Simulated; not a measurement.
The system is YCo5.

```xyz
6
Lattice="4.9420 0.0000 0.0000 -2.4710 4.2799 0.0000 0.0000 0.0000 3.9760" Properties=species:S:1:pos:R:3 pbc="T T T"
Y     0.0000    0.0000    0.0000
Co   -1.2355    2.1399    1.9880
Co    1.2355    2.1399    1.9880
Co    2.4710    0.0000    1.9880
Co    2.4710    1.4266    0.0000
Co    0.0000    2.8533    0.0000
```

- Program: an electronic-structure code
- Task: single point
- Functional: PBEsol
- Potentials or basis: built-in PAW
- Cutoff: 420 eV (not typed: the program's choice for these potentials)
- k mesh: 6 × 6 × 7
- Occupations: fermi-dirac, width 0.05 eV
- Spin: collinear spin, ferromagnetic start
- Starting moments: [0.0, 2.0, 2.0, 2.0, 2.0, 2.0] μB

On this cell: pressure -9.3 GPa; largest force under 0.003 eV/Å; net moment 7.25 μB per cell; site moments Y -0.17; Co +1.60, +1.57 μB; band gap on the k mesh none (metal or under the smearing width).

The same run follows on a disturbed copy (atoms moved at random, drawn with an rms of 0.05 Å):

```xyz
6
Lattice="4.9420 0.0000 0.0000 -2.4710 4.2799 0.0000 0.0000 0.0000 3.9760" Properties=species:S:1:pos:R:3 pbc="T T T"
Y    -0.0153   -0.0216   -0.0140
Co   -1.2272    2.1570    2.0653
Co    1.2417    2.1498    1.9922
Co    2.4921   -0.0451    1.9748
Co    2.4262    1.4746    0.0043
Co   -0.0451    2.8395    0.0165
```

Task: What changes?

Result: The energy (extrapolated to zero smearing) moves by +7.1 meV/atom; pressure -8.9 GPa; largest force 0.561 eV/Å; net moment 7.24 μB per cell; site moments Y -0.16; Co +1.59, +1.60, +1.58, +1.55 μB; band gap on the k mesh none (metal or under the smearing width).

Forces in eV/Å, atoms in the order of the input:
```
Y   -0.052  0.295  0.102
Co  -0.180 -0.259 -0.464
Co   0.042 -0.142  0.028
Co  -0.076  0.435  0.131
Co   0.115 -0.217  0.123
Co   0.150 -0.113  0.080
```

Stress tensor (GPa, compression positive):
```
 -8.56   0.08   0.08
  0.08  -8.12   0.06
  0.08   0.06 -10.05
```

Caveats: the PAW data sets come from PBE, with cores solved anew for the run's functional, which leaves a small shift of forces and pressure.

Of two timed runs behind this (PBEsol single point; inputs of 6 atoms), the shorter took 19 s of wall time and the longer 3.2 min, on one thread of Intel Xeon at 2.3 GHz. Launch command: `dft run input.yaml --threads 1 --pin off --max-ram 3584MiB --backend cpu --events-out ev --progress --plain --runs-dir out`. The hosts were shared with other jobs. The program was a development build.
